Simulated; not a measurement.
Crystal: TePtSe.

```
Pt Te Se
1.0
     3.90767    0.00000    0.00000
    -1.95383    3.38414    0.00000
     0.00000    0.00000    5.34241
Pt Te Se
1 1 1
Cartesian
  0.0000 2.2561 5.3023
  0.0000 0.0000 1.3496
  1.9538 1.1280 4.0330
```

The cell comes from a database or a generator and needn't be the stable form of this composition.

- Program: an electronic-structure code
- Task: single point
- Functional: PBEsol
- Potentials or basis: built-in PAW
- Cutoff: 420 eV (not typed: the program's choice for these potentials)
- k mesh: 8 × 8 × 5
- Occupations: fermi-dirac, width 0.05 eV
- Spin: no spin polarisation

On this cell: pressure -2.4 GPa; largest force 0.107 eV/Å; band gap on the k mesh none (metal or under the smearing width).

The same run follows on a disturbed copy (atoms moved at random, drawn with an rms of 0.05 Å):

```xyz
3
Lattice="3.9077 0.0000 0.0000 -1.9538 3.3841 0.0000 0.0000 0.0000 5.3424" Properties=species:S:1:pos:R:3 pbc="T T T"
Pt   -0.0389    2.2433    5.3147
Te   -0.0029    0.0453    1.3558
Se    1.9719    1.1140    4.0118
```

Question: What changes?

Answer: The energy (extrapolated to zero smearing) moves by +10.6 meV/atom; pressure -2.7 GPa; largest force 0.743 eV/Å; band gap on the k mesh none (metal or under the smearing width).

Forces on the atoms (eV/Å):
```
Pt   0.495  0.429 -0.351
Te  -0.227 -0.427  0.033
Se  -0.269 -0.002  0.318
```

Stress tensor (GPa, compression positive):
```
-3.01 -0.11  0.05
-0.11 -1.61 -1.28
 0.05 -1.28 -3.56
```

Caveats: the PAW data sets come from PBE, with cores solved anew for the run's functional, which leaves a small shift of forces and pressure.

Run times: of two timed runs behind this (PBEsol single point; inputs of 3 atoms), the shorter took 4.7 s of wall time and the longer 18 s, on one thread of Intel Xeon at 2.3 GHz. Launch command: `dft run input.yaml --threads 1 --pin off --max-ram 3584MiB --backend cpu --events-out ev --progress --plain --runs-dir out`. The hosts were shared, so the times are rough. The program was a development build.
